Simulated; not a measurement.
**MgZr$_{2}$ under pressure: fit and missing row**

MgZr$_{2}$, R-3m, a = 3.233 Å, c = 23.330 Å. The structure is a Materials Project entry; whether it is the stable form wasn't checked. The program: PBE, PAW, 420 eV, Γ-centred 15×15×15 mesh on 3 atoms, Gaussian smearing 0.10 eV; no spin polarisation. Cell and atoms are relaxed at each pressure, and no other structure is tried, so the rows at high pressure may lie past a change of phase.

| V (Å³/atom) | P (GPa) |
| --- | --- |
| 20.349 | 11.97 |
| 22.236 | 3.99 |
| 23.127 | 1.03 |
| 23.465 | 0.01 |
| ? | -1.03 |

Problem. Take V0 = 23.465 Å³/atom, count pressures from its P0 = 0.01 GPa, fit the third-order Birch–Murnaghan form to the other rows, and predict the missing volume.

Solution. With the Eulerian strain f = ½[(V0/V)^(2/3) − 1] and y = (P − P0)/[3f(1 + 2f)^(5/2)], the form is the line y = B0 + 1.5 B0 (B0′ − 4) f. Rows (f, y): 0.04982, 63.1; 0.01826, 66.4; 0.00486, 68.3. Means f = 0.02431, y = 65.933; Σ(Δf)² = 0.001066, ΣΔfΔy = -0.1211; the slope is their ratio. y = 68.70 − 113.7 f GPa, so B0 = 68.7 GPa and B0′ = 4 + 2 × (-113.7)/(3 × 68.70) = 2.90. P = -1.03 GPa is met at f = -0.00513 (y = 69.28), so V = V0 (1 + 2f)^(−3/2) = 23.831 Å³/atom. The run gave 23.835 Å³/atom, so the fit is 0.004 Å³/atom too low, within twice the rms miss on the fitted rows (0.002 Å³/atom).

1 further run of this set didn't finish or converge.

Timing: 5 of the runs behind this (inputs of 3 atoms) took 64 s to 2.5 min of wall time each (median 2 min), on one thread (processor not recorded). Of these: PBE cell relaxation, 64 s. Launch command: `dft run input.yaml --threads 1 --pin off --max-ram 1331MiB --backend cpu --events-out ev --progress --plain --runs-dir out`. The program was a development build.
